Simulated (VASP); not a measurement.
# LiBr: molecular dynamics of the melt

LiBr, Fm-3m (no. 225), 32 atoms in the cell. PBE, molecular dynamics; PAW potentials Br, Li (PBE set).

Ensemble: NVT; Target temperature (K): 990; Tags of the pair correlation: defaults; Volume scaled by: 1.3.

## Input

INCAR.step1:
```
SYSTEM = LiBr
  GGA = PE
  PREC = Normal
  ENCUT = 220
  EDIFF = 1E-5
  NELMIN = 4
  NELM = 60
  ALGO = Normal
  LREAL = Auto
  LASPH = .True.
  ISMEAR = 0
  SIGMA = 0.05
  ISYM = 0
  LWAVE = .False.
  LCHARG = .False.
  IBRION = 0
  POTIM = 1.0
  ISIF = 2
  RANDOM_SEED = 646169 0 0
  NSW = 150
  TEBEG = 1820
  TEEND = 1820
  MDALGO = 0
  SMASS = -1
  NBLOCK = 5
  NCORE = 4
```

INCAR.step2, as INCAR.step1 but for:
```
- NSW = 150
- TEEND = 1820
+ NSW = 100
+ TEEND = 990
```

INCAR.step3, as INCAR.step2 but for:
```
- NSW = 100
- TEBEG = 1820
- MDALGO = 0
- SMASS = -1
- NBLOCK = 5
+ NSW = 400
+ TEBEG = 990
+ MDALGO = 2
+ SMASS = 0
```

KPOINTS:
```
k-points
0
Gamma
  1 1 1
```

POSCAR.step1:
```
LiBr
1.0
    0.0000000000      6.0040796676      6.0040796676
    6.0040796676      0.0000000000      6.0040796676
   12.0081593352     12.0081593352      0.0000000000
Br Li
16 16
Direct
    0.2500000000      0.2500000000      0.1250000000
    0.2500000000      0.2500000000      0.3750000000
    0.2500000000      0.2500000000      0.6250000000
    0.2500000000      0.2500000000      0.8750000000
    0.2500000000      0.7500000000      0.1250000000
    0.2500000000      0.7500000000      0.3750000000
    0.2500000000      0.7500000000      0.6250000000
    0.2500000000      0.7500000000      0.8750000000
    0.7500000000      0.2500000000      0.1250000000
    0.7500000000      0.2500000000      0.3750000000
    0.7500000000      0.2500000000      0.6250000000
    0.7500000000      0.2500000000      0.8750000000
    0.7500000000      0.7500000000      0.1250000000
    0.7500000000      0.7500000000      0.3750000000
    0.7500000000      0.7500000000      0.6250000000
    0.7500000000      0.7500000000      0.8750000000
    0.0000000000      0.0000000000      0.0000000000
    0.0000000000      0.0000000000      0.2500000000
    0.0000000000      0.0000000000      0.5000000000
    0.0000000000      0.0000000000      0.7500000000
    0.0000000000      0.5000000000      0.0000000000
    0.0000000000      0.5000000000      0.2500000000
    0.0000000000      0.5000000000      0.5000000000
    0.0000000000      0.5000000000      0.7500000000
    0.5000000000      0.0000000000      0.0000000000
    0.5000000000      0.0000000000      0.2500000000
    0.5000000000      0.0000000000      0.5000000000
    0.5000000000      0.0000000000      0.7500000000
    0.5000000000      0.5000000000      0.0000000000
    0.5000000000      0.5000000000      0.2500000000
    0.5000000000      0.5000000000      0.5000000000
    0.5000000000      0.5000000000      0.7500000000
```

Commands (each step's output is kept before the next begins):
```
cat potpaw_PBE.64/Br/POTCAR potpaw_PBE.64/Li/POTCAR > POTCAR
cp INCAR.step1 INCAR
cp POSCAR.step1 POSCAR
mpirun -np 4 vasp_gam > vasp.out
cp CONTCAR POSCAR
cp INCAR.step2 INCAR
mpirun -np 4 vasp_gam > vasp.out
cp CONTCAR POSCAR
cp INCAR.step3 INCAR
mpirun -np 4 vasp_gam > vasp.out
```

## Result

- First-shell coordination: Br-Li 3.8
- Mean pressure (GPa): 1.16
- Mean temperature (K): 987
- Rise of the mean potential energy above the start (meV/atom): -49.6
- Electronic steps per ionic step after the first: 4.0

Course of the run:

| Time (fs) | Temperature (K) | Potential energy less the first (meV/atom) |
|---|---|---|
| 1 | 971 | 0.0 |
| 31 | 901 | -16.1 |
| 61 | 1027 | -35.8 |
| 92 | 1127 | -55.1 |
| 125 | 928 | -80.1 |
| 155 | 989 | -70.9 |
| 185 | 1138 | -59.1 |
| 216 | 1071 | -58.1 |
| 246 | 889 | -73.0 |
| 276 | 888 | -54.9 |
| 309 | 989 | -16.7 |
| 340 | 870 | -9.9 |
| 370 | 1019 | -14.8 |
| 400 | 1001 | -61.1 |

First peak of the pair correlation:

| Pair | Distance (Å) | Height | First minimum (Å) | Coordination |
|---|---|---|---|---|
| Br-Li | 2.48 | 3.68 | 3.29 | 3.8 |

Mean square displacement (Å²):

| Time (fs) | Br | Li |
|---|---|---|
| 1 | 0.00 | 0.00 |
| 18 | 0.01 | 0.11 |
| 36 | 0.03 | 0.36 |
| 53 | 0.07 | 0.60 |
| 70 | 0.12 | 0.81 |
| 88 | 0.18 | 1.00 |
| 105 | 0.24 | 1.17 |
| 122 | 0.30 | 1.34 |
| 140 | 0.37 | 1.52 |
| 157 | 0.43 | 1.70 |

REPORT:
```
MDALGO =   2
               SCALING =       0
                 CNEXP =     9.000   14.000
           RANDOM_SEED =            646169                0                0

   original number of atomic DOF:         93
   number of independent constraints:      0
   number of active DOF:                  93

========================================
         MD step No.       1
========================================

  >Energies
                    E_tot             E_pot             E_kin               EPS                ES
   e_b>   -0.85289821E+02   -0.97116419E+02    0.38925716E+01    0.00000000E+00    0.79340270E+01

  >Temperature
               T_sim     T_inst
   tmprt>    990.000    971.422

  >Thermostat:
           s(n+1) sdot(n+1)      s(n)   sdot(n)        Qs
   s_b>   0.99987  -0.00026   1.00000   0.00000   0.08606

           RANDOM_SEED =            646169                0                0

[... steps left out ...]

========================================
         MD step No.     400
========================================

  >Energies
                    E_tot             E_pot             E_kin               EPS                ES
   e_b>   -0.85288563E+02   -0.99072721E+02    0.40103578E+01    0.35755897E-02    0.97702248E+01

  >Temperature
               T_sim     T_inst
   tmprt>    990.000   1000.817

  >Thermostat:
           s(n+1) sdot(n+1)      s(n)   sdot(n)        Qs
   s_b>   1.23484   0.00348   1.23143   0.00333   0.08606

           RANDOM_SEED =            646169                0                0
```

REPORT.step1:
```
RANDOM_SEED =            646169                0                0

           RANDOM_SEED =            646169                0                0

           RANDOM_SEED =            646169                0                0

           RANDOM_SEED =            646169                0                0

           RANDOM_SEED =            646169                0                0

           RANDOM_SEED =            646169                0                0

           RANDOM_SEED =            646169                0                0

           RANDOM_SEED =            646169                0                0

           RANDOM_SEED =            646169                0                0

           RANDOM_SEED =            646169                0                0

           RANDOM_SEED =            646169                0                0

           RANDOM_SEED =            646169                0                0

           RANDOM_SEED =            646169                0                0

           RANDOM_SEED =            646169                0                0

           RANDOM_SEED =            646169                0                0

[... 9 lines left out ...]

           RANDOM_SEED =            646169                0                0

           RANDOM_SEED =            646169                0                0

           RANDOM_SEED =            646169                0                0

           RANDOM_SEED =            646169                0                0

           RANDOM_SEED =            646169                0                0

           RANDOM_SEED =            646169                0                0

           RANDOM_SEED =            646169                0                0

           RANDOM_SEED =            646169                0                0

           RANDOM_SEED =            646169                0                0

           RANDOM_SEED =            646169                0                0

           RANDOM_SEED =            646169                0                0
```

REPORT.step2:
```
RANDOM_SEED =            646169                0                0

           RANDOM_SEED =            646169                0                0

           RANDOM_SEED =            646169                0                0

           RANDOM_SEED =            646169                0                0

           RANDOM_SEED =            646169                0                0

           RANDOM_SEED =            646169                0                0

           RANDOM_SEED =            646169                0                0

           RANDOM_SEED =            646169                0                0

           RANDOM_SEED =            646169                0                0

           RANDOM_SEED =            646169                0                0

           RANDOM_SEED =            646169                0                0

           RANDOM_SEED =            646169                0                0

           RANDOM_SEED =            646169                0                0

           RANDOM_SEED =            646169                0                0

           RANDOM_SEED =            646169                0                0

           RANDOM_SEED =            646169                0                0

           RANDOM_SEED =            646169                0                0

           RANDOM_SEED =            646169                0                0

           RANDOM_SEED =            646169                0                0

           RANDOM_SEED =            646169                0                0

           RANDOM_SEED =            646169                0                0
```

OSZICAR:
```
N       E                     dE             d eps       ncg     rms          rms(c)
DAV:   1     0.815646337499E+03    0.81565E+03   -0.33618E+04   162   0.670E+02
DAV:   2     0.103234551360E+02   -0.80532E+03   -0.77082E+03   243   0.181E+02
DAV:   3    -0.972707953205E+02   -0.10759E+03   -0.10712E+03   180   0.771E+01
DAV:   4    -0.996403802115E+02   -0.23696E+01   -0.23657E+01   188   0.138E+01
DAV:   5    -0.996807722259E+02   -0.40392E-01   -0.40369E-01   188   0.173E+00    0.985E+00
DAV:   6    -0.972711220529E+02    0.24097E+01   -0.40216E+00   188   0.455E+00    0.605E+00
DAV:   7    -0.969583476768E+02    0.31277E+00   -0.26410E+00   188   0.394E+00    0.273E+00
DAV:   8    -0.970854771081E+02   -0.12713E+00   -0.26904E-01   204   0.171E+00    0.903E-01
DAV:   9    -0.971073487908E+02   -0.21872E-01   -0.38262E-02   188   0.571E-01    0.457E-01
DAV:  10    -0.971137923295E+02   -0.64435E-02   -0.91672E-03   188   0.277E-01    0.149E-01
DAV:  11    -0.971158691694E+02   -0.20768E-02   -0.22449E-03   196   0.179E-01    0.101E-01
DAV:  12    -0.971163218526E+02   -0.45268E-03   -0.19112E-03   204   0.198E-01    0.391E-02
[... left out ...]
    389 T=   949. E= -.85288235E+02 F= -.98552299E+02 E0= -.98552299E+02  EK= 0.38037E+01 SP= 0.95E+01 SK= 0.91E-02
    399 T=   999. E= -.85288540E+02 F= -.99037869E+02 E0= -.99037869E+02  EK= 0.40017E+01 SP= 0.97E+01 SK= 0.33E-02
[... last step whole ...]
       N       E                     dE             d eps       ncg     rms          rms(c)
DAV:   1    -0.990727149110E+02   -0.34846E-01   -0.22507E-06   108   0.808E-01    0.728E-03
DAV:   2    -0.990727208810E+02   -0.59700E-05   -0.68694E-05   180   0.196E-02    0.391E-03
DAV:   3    -0.990727208193E+02    0.61728E-07   -0.14961E-06   108   0.442E-03    0.326E-03
DAV:   4    -0.990727207386E+02    0.80631E-07   -0.34800E-07   108   0.185E-03
    400 T=  1001. E= -.85288563E+02 F= -.99072721E+02 E0= -.99072721E+02  EK= 0.40104E+01 SP= 0.98E+01 SK= 0.36E-02
```

OSZICAR.step1:
```
N       E                     dE             d eps       ncg     rms          rms(c)
DAV:   1     0.791069785595E+03    0.79107E+03   -0.33234E+04   170   0.661E+02
DAV:   2     0.200073124237E+02   -0.77106E+03   -0.73741E+03   244   0.180E+02
DAV:   3    -0.982619845524E+02   -0.11827E+03   -0.11765E+03   188   0.760E+01
DAV:   4    -0.101642185766E+03   -0.33802E+01   -0.33761E+01   188   0.149E+01
DAV:   5    -0.101700268287E+03   -0.58083E-01   -0.58079E-01   172   0.187E+00    0.728E+00
DAV:   6    -0.100237594469E+03    0.14627E+01   -0.34179E+00   180   0.369E+00    0.493E+00
DAV:   7    -0.100234547722E+03    0.30467E-02   -0.15457E+00   188   0.265E+00    0.229E+00
DAV:   8    -0.100326697904E+03   -0.92150E-01   -0.96254E-02   164   0.953E-01    0.219E-01
DAV:   9    -0.100331978762E+03   -0.52809E-02   -0.26648E-03   188   0.152E-01    0.143E-01
DAV:  10    -0.100334571765E+03   -0.25930E-02   -0.37846E-03   164   0.190E-01    0.428E-02
DAV:  11    -0.100334558840E+03    0.12924E-04   -0.97159E-05   188   0.206E-02    0.540E-03
DAV:  12    -0.100334563261E+03   -0.44206E-05   -0.48625E-06   100   0.648E-03
[... left out ...]
    145 T=  1789. E= -.87426872E+02 F= -.94593635E+02 E0= -.94593635E+02  EK= 0.71668E+01 SP= 0.00E+00 SK= 0.00E+00
    149 T=  1769. E= -.87238949E+02 F= -.94326464E+02 E0= -.94326464E+02  EK= 0.70875E+01 SP= 0.00E+00 SK= 0.00E+00
[... last step whole ...]
       N       E                     dE             d eps       ncg     rms          rms(c)
DAV:   1    -0.942659032222E+02    0.60561E-01   -0.80965E-04   284   0.125E+00    0.205E-02
DAV:   2    -0.942660118327E+02   -0.10861E-03   -0.11008E-03   188   0.616E-02    0.818E-03
DAV:   3    -0.942660124435E+02   -0.61079E-06   -0.14009E-05   140   0.112E-02    0.587E-03
DAV:   4    -0.942660122258E+02    0.21769E-06   -0.23440E-06   108   0.468E-03
    150 T=  1754. E= -.87238662E+02 F= -.94266012E+02 E0= -.94266012E+02  EK= 0.70273E+01 SP= 0.00E+00 SK= 0.00E+00
```

OSZICAR.step2:
```
N       E                     dE             d eps       ncg     rms          rms(c)
DAV:   1     0.818283343515E+03    0.81828E+03   -0.33772E+04   162   0.670E+02
DAV:   2     0.142391418381E+02   -0.80404E+03   -0.77248E+03   235   0.183E+02
DAV:   3    -0.958680255954E+02   -0.11011E+03   -0.10943E+03   188   0.783E+01
DAV:   4    -0.983608851311E+02   -0.24929E+01   -0.24876E+01   188   0.143E+01
DAV:   5    -0.984066259093E+02   -0.45741E-01   -0.45719E-01   196   0.180E+00    0.108E+01
DAV:   6    -0.948398114400E+02    0.35668E+01   -0.50292E+00   188   0.570E+00    0.621E+00
DAV:   7    -0.940804357702E+02    0.75938E+00   -0.39086E+00   188   0.529E+00    0.308E+00
DAV:   8    -0.941839908097E+02   -0.10356E+00   -0.53657E-01   204   0.236E+00    0.158E+00
DAV:   9    -0.942104650452E+02   -0.26474E-01   -0.80511E-02   188   0.855E-01    0.666E-01
DAV:  10    -0.942160206310E+02   -0.55556E-02   -0.31520E-02   180   0.517E-01    0.217E-01
DAV:  11    -0.942174712161E+02   -0.14506E-02   -0.44830E-03   188   0.256E-01    0.198E-01
DAV:  12    -0.942178964760E+02   -0.42526E-03   -0.37670E-03   228   0.251E-01    0.936E-02
[... left out ...]
     97 T=  1011. E= -.93224506E+02 F= -.97274073E+02 E0= -.97274073E+02  EK= 0.40496E+01 SP= 0.00E+00 SK= 0.00E+00
     99 T=   987. E= -.93224118E+02 F= -.97180677E+02 E0= -.97180677E+02  EK= 0.39566E+01 SP= 0.00E+00 SK= 0.00E+00
[... last step whole ...]
       N       E                     dE             d eps       ncg     rms          rms(c)
DAV:   1    -0.971437305597E+02    0.36946E-01   -0.30638E-06    90   0.841E-01    0.142E-02
DAV:   2    -0.971437382051E+02   -0.76454E-05   -0.11603E-04   179   0.254E-02    0.458E-03
DAV:   3    -0.971437380517E+02    0.15345E-06   -0.23990E-06   108   0.552E-03    0.386E-03
DAV:   4    -0.971437378940E+02    0.15769E-06   -0.93113E-07   107   0.288E-03
    100 T=   978. E= -.93223970E+02 F= -.97143738E+02 E0= -.97143738E+02  EK= 0.39198E+01 SP= 0.00E+00 SK= 0.00E+00
```

Limits: 400 fs of 32 atoms are too short for converged averages; the cutoff is near the potentials' default, so the pressure holds a basis-set error of some GPa.

VASP 6.6.1 took 2251 s on 4 cores (Intel Xeon Platinum 8559C (Emerald Rapids)), a shared host.
